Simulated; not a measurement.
GaSb: elastic constants from stress and strain

```yaml
crystal:
  lattice:
    - [0.00000, 3.05900, 3.05900]
    - [3.05900, 0.00000, 3.05900]
    - [3.05900, 3.05900, 0.00000]
  atoms:
    - { symbol: Ga, position: [0.00000, 0.00000, 0.00000] }
    - { symbol: Sb, position: [0.75000, 0.75000, 0.75000] }
```

Atom numbers follow the list: Ga1, Sb2.

The cell is COD entry 9008847, as deposited and not checked against the literature; nothing was relaxed. It differs from other determinations.

No spin–orbit coupling, which matters for the heavy atoms here.

Level of theory: DFT, PBE, all-electron LAPW, scalar-relativistic.

Numerical set-up: a Γ-centred 9×9×9 k mesh, Fermi–Dirac smearing of 0.05 eV, basis error target 0.5 meV/atom, no spin polarisation.

The unstrained cell is at 2.33 GPa. Large strains and very small stresses are left out. Each strain is applied once, with fractional coordinates held (clamped ions), and σ below is the change of stress, positive in tension. One finite strain gives stress–strain coefficients at this pressure with an error of the order of the strain times third-order constants, a few per cent for each per cent of strain.

(1) Estimate the stiffness probed by this change, and the stress that it gives: xy engineering shear strain of +2 %.

(2) Estimate the stiffness probed by this change, and the stress that it gives: z strained by -2 % at fixed volume.

(3) Scaling the volume by 0.9700 and 1.0300 gives 4.13 GPa and 0.81 GPa. Combine this with the best C11 − C12 to estimate C11 and C12.

## Answers

(1) σxy = 1.17 GPa and γxy = 2εxy = 0.0200, so C44 (clamped ions) = σxy/γxy = 59 GPa.

(2) σzz − σxx = -1.21 GPa and εzz − εxx = -0.0302, so C11 − C12 = (σzz − σxx)/(εzz − εxx) = 40 GPa.

(3) B = −ΔP/Δln V = 55.3 GPa = (C11 + 2 C12)/3; with C11 − C12 = 40.0 GPa, C11 = B + (2/3)(C11 − C12) = 82 GPa and C12 = B − (C11 − C12)/3 = 42 GPa.

Time and hardware: 5 timed runs behind this (inputs of 2 atoms) took 18 s to 2.6 min of wall time each (median 25 s), on one thread (processor not recorded). The program was a development build.
